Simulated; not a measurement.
A run of the program:

File input.yaml:

```yaml
crystal:
  lattice:
    - [2.7541809127, 0.0, 0.0]
    - [0.0, 2.7541809127, 0.0]
    - [0.0, 0.0, 3.214]
  atoms:
    - { symbol: Zn, position: [0.5, 0.5, 0.5] }
    - { symbol: Ni, position: [0.0, 0.0, 0.0], spin: 1.0 }
hamiltonian:
  xc: pbesol
  pseudopotentials: { kind: paw, source: jth, xc_functional: pbe }
  dispersion: d4
  hubbard:
    sites: [{ species: Ni, l: d, u_eff: 7.0 }]
    projectors: all-electron-atomic
    double_counting: fll
magnetization:
  spin_polarized: true
kpoints:
  mp_grid: { grid: [10, 10, 8] }
scf:
  occupations: { method: cold, width: 0.01 }
output:
  forces: true
  stress: true
  eigenvalues: true
  bader: true
  populations: true
```

Potentials or basis: JTH PAW.

Launch:

```sh
$ dft run input.yaml --threads 1 --pin off --max-ram 2560MiB --backend cpu --events-out ev --progress --plain --runs-dir out
```

Hardware: 1 thread of Arm Neoverse V2, on a shared host.

How long does it take, and how much memory?

Run time: 2.5 min on 1 thread of Arm Neoverse V2 (shared host), peak memory 1.5 GiB. Counts: scf iterations 21, plane waves 6521, k points 105, bands 20.
